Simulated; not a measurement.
# YI3: the cell at several levels of theory

How does the equilibrium cell of the known phase of YI3 (R-3) with 8 atoms a cell depend on the functional? It is relaxed with PBE-D3(BJ) and r2SCAN+rVV10.

Code: an electronic-structure code. PAW datasets, plane waves, zero pressure. Computed at 0 K without zero-point motion; spin polarisation is off.

## Step 1: The structure to begin with

Space group R-3 (No. 148), trigonal; a = 7.486 Å, c = 20.880 Å in the conventional setting, 42.23 Å³ an atom. Near Y stand 6 I at 3.01 Å; near I stand 2 Y at 3.01 Å.

As a file:

```
CELL_PARAMETERS angstrom
3.74320 2.16114 6.96000
-3.74320 2.16114 6.96000
0.00000 -4.32228 6.96000
ATOMIC_POSITIONS crystal
Y 0.16627 0.16627 0.16627
Y 0.83373 0.83373 0.83373
I 0.07123 0.76059 0.41754
I 0.41754 0.07123 0.76059
I 0.76059 0.41754 0.07123
I 0.92877 0.23941 0.58246
I 0.58246 0.92877 0.23941
I 0.23941 0.58246 0.92877
```

## Step 2: Relaxation with PBE-D3(BJ)

Contents of input.yaml:

```yaml
crystal:
  lattice:
    - [3.7432, 2.1611375276, 6.96]
    - [-3.7432, 2.1611375276, 6.96]
    - [0.0, -4.3222750553, 6.96]
  atoms:
    - { symbol: "Y", position: [0.16627, 0.16627, 0.16627] }
    - { symbol: "Y", position: [0.83373, 0.83373, 0.83373] }
    - { symbol: I, position: [0.07123, 0.76059, 0.41754] }
    - { symbol: I, position: [0.41754, 0.07123, 0.76059] }
    - { symbol: I, position: [0.76059, 0.41754, 0.07123] }
    - { symbol: I, position: [0.92877, 0.23941, 0.58246] }
    - { symbol: I, position: [0.58246, 0.92877, 0.23941] }
    - { symbol: I, position: [0.23941, 0.58246, 0.92877] }
kpoints:
  mp_grid: { grid: [4, 4, 4] }
hamiltonian:
  xc: pbe
  dispersion: d3bj
scf:
  occupations: { method: fermi_dirac, width: 0.02 }
relax:
  f_tol: 0.005
  cell: {}
```

Launch:

```
$ dft run input.yaml --threads 2 --pin off --max-ram 20275MiB --backend cpu --events-out ev --progress --plain --runs-dir out
```

After this run come: Relaxation with r2SCAN+rVV10.

Before running it: what results should come out? Wanted: for each run, a; c; volume; space group; SCF geometries; from measured.

The runs gave:

| level | a (Å) | c (Å) | volume (Å³/atom) | space group | SCF geometries | from measured (%) |
| --- | --- | --- | --- | --- | --- | --- |
| PBE-D3(BJ) | 7.436 | 20.698 | 41.295 | R-3 | 5 | -2.2 |
| r2SCAN+rVV10 | 7.493 | 20.809 | 42.157 | R-3 | 5 | -0.2 |

The first relaxation changed the volume by -2.2 % from the start. PBE-D3(BJ) gives the smallest cell and r2SCAN+rVV10 the largest; they differ by 2.1 % in volume, a mean of 0.7 % in length. The measured volume is 42.23 Å³/atom at 293 K (Crystallography Open Database); r2SCAN+rVV10 comes nearest (-0.2 %). The calculation is for a static lattice, without the thermal expansion and zero-point motion that a measured cell holds.

Wall times with 8 atoms in the input: PBE-D3(BJ) relaxation, 28 s; r2SCAN+rVV10 relaxation, 2.2 min. They ran on 2 threads of AMD EPYC 7R13 (Zen 3). The times give a sense of scale, and aren't a controlled comparison. The hosts were shared with other jobs. The program was a development build.
